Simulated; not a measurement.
# MnPt: the effect of fixed moment

Crystal: MnPt.

```
CELL_PARAMETERS angstrom
2.83000 0.00000 0.00000
0.00000 2.83000 0.00000
0.00000 0.00000 3.66000
ATOMIC_POSITIONS crystal
Pt 0.50000 0.50000 0.50000
Mn 0.00000 0.00000 0.00000
```

Alike in all runs:

| Quantity | Value |
| --- | --- |
| Program | unnamed code |
| Task | single point |
| Functional | PBE |
| Potentials or basis | built-in PAW |
| Cutoff | 420 eV (not typed: the program's choice for these potentials) |
| k mesh | 8 × 8 × 6 |
| Occupations | fermi-dirac, width 0.05 eV |

Task: One run gave: energy over the lowest run 465.3 meV/atom; pressure -20.5 GPa. Which fixed moment did it use?
A. 0
B. 5
C. 6
D. 2
E. 3

Result: A.

```csv
fixed moment,spin,starting moments,energy over the lowest run (meV/atom),pressure (GPa)
0,"collinear spin, program default start",-,465.3,-20.5
1,"collinear spin, ferromagnetic start","[0.0, 1.0] μB",362.8,-17.0
2,"collinear spin, ferromagnetic start","[0.0, 2.0] μB",251.3,-14.1
3,"collinear spin, ferromagnetic start","[0.0, 3.0] μB",121.9,-6.8
4,"collinear spin, ferromagnetic start","[0.0, 4.0] μB",0.0,2.3
5,"collinear spin, ferromagnetic start","[0.0, 5.0] μB",160.3,13.2
6,"collinear spin, ferromagnetic start","[0.0, 6.0] μB",918.4,27.3
8,"collinear spin, ferromagnetic start","[0.0, 8.0] μB",4219.4,72.4
```

Caveats: the total moment is fixed, so each spin has its own Fermi level; the thresholds are loose for stress; the pressure on the cell as given is tens of GPa (some runs).

Cost: 8 timed runs behind this (PBE single point; inputs of 2 atoms) needed 1.7 to 5.2 s of wall time each (median 3.2 s), on 2 threads of Arm Neoverse V1. Launch command: `dft run input.yaml --threads 2 --pin off --max-ram 5632MiB --backend cpu --events-out ev --progress --plain --runs-dir out`. The hosts were shared, and the program was a development build.
